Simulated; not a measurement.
NiO2 under changes of volume

One of the cells (10.348 Å³/atom); the others are scaled copies at fixed shape and fractional positions:

```
Ni O
1.0
     2.43770   -1.40705    0.00000
     2.43770    1.40705    0.00000
    -1.60732    0.00000    4.52531
Ni O
1 2
Direct
  0.00000 0.00000 0.00000
  0.26200 0.26200 0.76900
  0.73800 0.73800 0.23100
```

| Item | Value |
| --- | --- |
| Program | unnamed code |
| Functional | LDA |
| Potentials or basis | all-electron LAPW, scalar-relativistic |
| Cutoff | 417 eV (chosen from the basis error) |
| Basis error allowed | 0.002 eV/atom |
| k mesh | 11 × 11 × 6 |
| Occupations | fermi-dirac, width 0.05 eV |
| Spin | collinear spin, ferromagnetic start |
| Starting moments | [1.0, 0.0, 0.0] μB |

```csv
volume (Å³/atom),energy over the lowest point (meV/atom),pressure (GPa),gap on the mesh (eV),largest force (eV/Å)
9.727,0.00,-14.2,0.67,1.839
9.934,20.78,-17.8,0.65,2.056
10.141,45.91,-21.0,0.63,2.253
10.348,74.86,-23.8,0.61,2.433
10.555,107.14,-26.2,0.60,2.597
10.762,142.35,-28.3,0.58,2.746
10.969,?,?,?,?
```

Q: What does the run at 10.969 Å³/atom give?

A: Energy over the lowest point 180.11 meV/atom; pressure -30.1 GPa; gap on the mesh 0.57 eV; largest force 2.881 eV/Å.

Worked out: A Birch-Murnaghan fit of order 3 (a polynomial in V^(-2/3)) to the other rows has no minimum within the range. It gives 180.10 meV/atom at 10.969 Å³/atom, against the run's 180.11, and -dE/dV = -30.1 GPa, against -30.1. A straight line through the other rows of the gap, of slope -0.877 eV per unit of ln V, extrapolates to 0.56 eV, against the run's 0.57.

Energies are extrapolated to zero smearing.

Caveats: an odd mesh through Γ misses points on the zone boundary, where band edges often lie; forces of over 1 eV/Å show positions far from the minimum, so gaps and moduli don't describe the material at rest; the starting moments weren't kept.

Time and hardware: 7 timed runs behind this (LDA single point; inputs of 3 atoms) needed 36 to 37 s of wall time each (median 36 s), on 4 threads of Arm Neoverse V2. Launch command: `dft run input.yaml --threads 4 --pin off --max-ram 12288MiB --backend cpu --events-out ev --progress --plain --runs-dir out`. The hosts were shared, so the times are rough. The program was a development build.
